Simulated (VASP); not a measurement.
# TiSi (Cmmm) in VASP: a series of runs

One crystal, TiSi, is run at these levels: PBE; tasks: single point.

Everything below comes from runs of VASP 6.6.1. Logs are shortened: lines on timing, memory, paths and dates and some standing lists are left out, and cuts for length are marked.

## (1) The structure

The structure is orthorhombic, space group Cmmm (No. 65). Conventional cell: a = 3.632 Å, b = 4.235 Å, c = 3.804 Å, α = 90.00°, β = 90.00°, γ = 90.00°. Around Ti (site symmetry mmm) lie 8 Si at 2.63 to 2.85 Å and 4 Ti at 2.79 Å. Si (site symmetry mmm) has 8 Ti at 2.63 to 2.85 Å and 4 Si at 2.79 Å as nearest neighbours.

The cell comes from a database or a generator and needn't be the stable form of this composition.

## (2) Single point, PBE

Input file INCAR:

```
ADDGRID = F ; ALGO = Normal
EDIFF = 1E-6 ; ENCUT = 520
GGA = PE ; ISIF = 2
ISMEAR = -1 ; LASPH = T
LCHARG = F ; LREAL = F
LWAVE = F ; NELM = 100
PREC = Accurate ; SIGMA = 0.1
```

Input file KPOINTS:

```
k-points
0
Gamma
  15 15 11
```

Input file POSCAR:

```
TiSi
1.0
    1.8161780000     -2.1176240000      0.0000000000
    1.8161780000      2.1176240000      0.0000000000
    0.0000000000      0.0000000000      3.8039340000
Ti Si
1 1
Direct
    0.4834930000      0.4984350000      0.0139910000
   -0.0019200000      0.0131110000      0.5008130000
```

Potentials or basis: VASP PAW PBE potentials, release 64 (Ti_sv, Si).

Command:

```console
$ cat potpaw_PBE.64/Ti_sv/POTCAR potpaw_PBE.64/Si/POTCAR > POTCAR
$ mpirun -np 1 vasp_std > vasp.out
```

OUTCAR:

```text
EDIFF = 1E-6
   ENCUT = 520
   GGA = PE
   ISIF = 2
   ISMEAR = -1
   LASPH = T
   LREAL = F
   NELM = 100
   PREC = Accurate

 Found   1238 irreducible k-points:

 Following reciprocal coordinates:
            Coordinates               Weight
  0.000000  0.000000  0.000000      1.000000
  0.066667 -0.000000  0.000000      2.000000
 -0.000000  0.066667  0.000000      2.000000
  0.133333 -0.000000  0.000000      2.000000
 -0.000000  0.133333  0.000000      2.000000
  0.200000 -0.000000  0.000000      2.000000
   k-points           NKPTS =   1238   k-points in BZ     NKDIM =   1238   number of bands    NBANDS=     12
   number of dos      NEDOS =    301   number of ions     NIONS =      2
   total plane-waves  NPLWV =  16128
   dimension x,y,z NGX =    24 NGY =   24 NGZ =   28
   dimension x,y,z NGXF=    48 NGYF=   48 NGZF=   56
   ions per type =               1   1
   NGX,Y,Z   is equivalent  to a cutoff of  14.30, 14.30, 12.24 a.u.
   NGXF,Y,Z  is equivalent  to a cutoff of  28.60, 28.60, 24.47 a.u.
 SYSTEM =  unknown system
   PREC   = accura    normal or accurate (medium, high low for compatibility)
   ISTART =      0    job   : 0-new  1-cont  2-samecut
   ICHARG =      2    charge: 1-file 2-atom 10-const
   ISPIN  =      1    spin polarized calculation?
   LNONCOLLINEAR =      F non collinear calculations
   LSORBIT =      F    spin-orbit coupling
   LASPH  =      T    aspherical Exc in radial PAW
   ENCUT  =  520.0 eV  38.22 Ry    6.18 a.u.   5.19  5.19  7.07*2*pi/ulx,y,z
   NELM   =    100;   NELMIN=  2; NELMDL= -5     # of ELM steps
   EDIFF  = 0.1E-05   stopping-criterion for ELM
   LREAL  =      F    real-space projection
[... 7 lines left out ...]
   TEBEG  =    0.0;   TEEND  =   0.0 temperature during run
   PSTRESS=    0.0 pullay stress
   NELECT =      16.0000    total number of electrons
   NUPDOWN=      -1.0000    fix difference up-down
   EMIN   =  10.00;   EMAX   =-10.00  energy-range for DOS
   EFERMI =   0.00;   METHOD = LEGACY
   ISMEAR =    -1;   SIGMA  =   0.10  broadening in eV -4-tet -1-fermi 0-gaus
   EFERMI_NEDOS =   21; number of points for ismear=-14 and -15
   IALGO  =     38    algorithm
   IMIX   =      4    mixing-type and parameters
     AMIX     =   0.40;   BMIX     =  1.00
     AMIX_MAG =   1.60;   BMIX_MAG =  1.00
  volume/ion in A,a.u.               =      14.63        98.73
  Fermi-wavevector in a.u.,A,eV,Ry     =   1.338725  2.529824 24.384157  1.792185
  Thomas-Fermi vector in A             =   2.467173
   LORBIT       =      0    0 simple, 1 ext, 2 COOP (PROOUT), +10 PAW based schemes
   GGA     = PE    functional components
[... 5 lines left out ...]
 non-spin polarized calculation
  energy-cutoff  :      520.00
  volume of cell :       29.26
 maximum number of plane-waves:       804
 NGX is ok and might be reduce to    24
   NGX = 11   NGY = 11   NGZ = 15

 number of electron      16.0000002 magnetization

 Free energy of the ion-electron system (eV)
  ---------------------------------------------------
  ext. energy  EPLUGINS =         0.00000000
  ---------------------------------------------------
  free energy    TOTEN  =       -14.31871207 eV

  energy without entropy =      -14.27881438  energy(sigma->0) =      -14.29876322

 E-fermi :  10.1194     XC(G=0): -11.7293

 val. band max:       10.1182583790   @ k =   0.1333  -0.1333   0.3636
 cond. band min:      10.1210710360   @ k =   0.0000   0.0000   0.2727
 fundamental gap:      0.0028126570
 Fermi energy:        10.1193933396

 k-point     1 :       0.0000    0.0000    0.0000
  band No.  band energies     occupation
      1     -46.5845      2.00000
      2     -22.9919      2.00000
      3     -22.5806      2.00000
      4     -22.4749      2.00000
      5      -1.6008      2.00000
      6       7.6911      2.00000
      7       8.4800      2.00000
      8       8.9877      1.99998
      9      11.7738      0.00000
     10      12.4538      0.00000
     11      13.0257      0.00000
     12      15.2943      0.00000

 k-point     2 :       0.0667   -0.0000    0.0000
  band No.  band energies     occupation
      1     -46.5815      2.00000
      2     -22.9888      2.00000
      3     -22.5927      2.00000
      4     -22.4858      2.00000
      5      -1.5114      2.00000
      6       7.7585      2.00000
      7       8.4208      2.00000
      8       8.9883      1.99998
      9      11.8565      0.00000
     10      12.4693      0.00000
     11      12.9157      0.00000
     12      14.7682      0.00000

 k-point     3 :      -0.0000    0.0667    0.0000
  band No.  band energies     occupation
      1     -46.5815      2.00000
      2     -22.9888      2.00000
      3     -22.5927      2.00000
      4     -22.4858      2.00000
      5      -1.5114      2.00000
      6       7.7585      2.00000
      7       8.4208      2.00000
      8       8.9883      1.99998
      9      11.8565      0.00000
     10      12.4693      0.00000
     11      12.9157      0.00000
     12      14.7682      0.00000

 k-point     4 :       0.1333   -0.0000    0.0000
  band No.  band energies     occupation
      1     -46.5731      2.00000
      2     -22.9802      2.00000
      3     -22.6415      2.00000
      4     -22.5016      2.00000
      5      -1.2455      2.00000
      6       7.9210      2.00000
      7       8.2776      2.00000
      8       8.9300      1.99999
      9      12.0592      0.00000
     10      12.5425      0.00000
     11      12.6550      0.00000
     12      13.6009      0.00000

 k-point     5 :      -0.0000    0.1333    0.0000
  band No.  band energies     occupation
      1     -46.5731      2.00000
      2     -22.9802      2.00000
      3     -22.6415      2.00000
      4     -22.5016      2.00000
      5      -1.2455      2.00000
      6       7.9210      2.00000
      7       8.2776      2.00000
      8       8.9299      1.99999
      9      12.0592      0.00000
     10      12.5425      0.00000
     11      12.6550      0.00000
     12      13.6010      0.00000

 k-point     6 :       0.2000   -0.0000    0.0000
  band No.  band energies     occupation
      1     -46.5606      2.00000
      2     -22.9674      2.00000
      3     -22.7316      2.00000
      4     -22.5057      2.00000
      5      -0.8089      2.00000
      6       7.9226      2.00000
      7       8.1933      2.00000
      8       8.6989      2.00000
      9      12.2314      0.00000
     10      12.3831      0.00000
     11      12.6182      0.00000
     12      12.9010      0.00000

 [... further k-points ...]
[... 5 lines left out ...]
  --------------------------------------------------------------------------------------
  -------------------------------------------------------------------------------------
  Total        0.0961308     -0.0301674      0.1329845     -0.0000739     -0.0001388     -0.0764045
  in kB        5.2638437     -1.6518785      7.2818456     -0.0040456     -0.0075985     -4.1836885
  external PRESSURE =       3.6312703 kB  Pullay stress =       0.0000000 kB

 VOLUME and BASIS-vectors are now :
 -----------------------------------------------------------------------------
  energy-cutoff  :      520.00
  volume of cell :       29.26
      direct lattice vectors                 reciprocal lattice vectors
     1.816178000 -2.117624000  0.000000000     0.275303412 -0.236113682  0.000000000
     1.816178000  2.117624000  0.000000000     0.275303412  0.236113682  0.000000000
     0.000000000  0.000000000  3.803934000     0.000000000  0.000000000  0.262885739

 POSITION                                       TOTAL-FORCE (eV/Angst)
 -----------------------------------------------------------------------------------
      1.78336      0.03164      0.05322         0.329475      0.000204     -0.409770
      1.83650     -2.08579      1.90506        -0.329475     -0.000204      0.409770
 -----------------------------------------------------------------------------------
    total drift:                               -0.000030      0.000053      0.000249

  FREE ENERGIE OF THE ION-ELECTRON SYSTEM (eV)
  ---------------------------------------------------
  free  energy   TOTEN  =       -14.3187120698 eV

  energy  without entropy=      -14.2788143762  energy(sigma->0) =      -14.29876322
```

Run time: 1.9 min. Hardware: 1 thread of Intel Xeon 6975P-C (Granite Rapids), shared host; peak memory 0.55 GiB.

The run converged, but some of its settings lie outside the range that counts as converged, so its numbers aren't taken as properties of the crystal.

What came out:

- Free energy: -14.3187 eV
- Pressure: 0.4 GPa
- Largest force: 0.526 eV/Å
- Band gap on the k mesh: none (metal or under the smearing width)

## (3) Single point, PBE

Input file INCAR:

```
ADDGRID = F ; ALGO = Normal
EDIFF = 1E-6 ; ENCUT = 400
GGA = PE ; ISIF = 2
ISMEAR = -1 ; LASPH = T
LCHARG = F ; LREAL = F
LWAVE = F ; NELM = 100
PREC = Accurate ; SIGMA = 0.15
```

Input file KPOINTS:

```
k-points
0
Gamma
  17 17 13
```

Input file POSCAR:

```
TiSi
1.0
    1.8161780000     -2.1176240000      0.0000000000
    1.8161780000      2.1176240000      0.0000000000
    0.0000000000      0.0000000000      3.8039340000
Ti Si
1 1
Direct
    0.5000000000      0.5000000000      0.0000000000
    0.0000000000      0.0000000000      0.5000000000
```

Potentials or basis: VASP PAW PBE potentials, release 64 (Ti_sv, Si).

Command:

```console
$ cat potpaw_PBE.64/Ti_sv/POTCAR potpaw_PBE.64/Si/POTCAR > POTCAR
$ mpirun -np 1 vasp_std > vasp.out
```

Wall time 45 s (1 thread of Intel Xeon 6975P-C (Granite Rapids), shared host); peak memory 0.25 GiB.

The run converged, but some of its settings lie outside the range that counts as converged, so its numbers aren't taken as properties of the crystal.

What came out:

| Quantity | Value |
| --- | --- |
| Free energy | -14.3585 eV |
| Pressure | -0.2 GPa |
| Band gap on the k mesh | none (metal or under the smearing width) |

## (4) The reference run

An earlier run on the cell as given: functional PBEsol; potentials or basis VASP PAW PBE potentials, release 64 (Ti_sv, Si); cutoff 520 eV; k mesh 10 × 10 × 7; occupations fermi-dirac, width 0.05 eV; no spin polarisation.

* Pressure: -4.3 GPa
* Band gap on the k mesh: none (metal or under the smearing width)
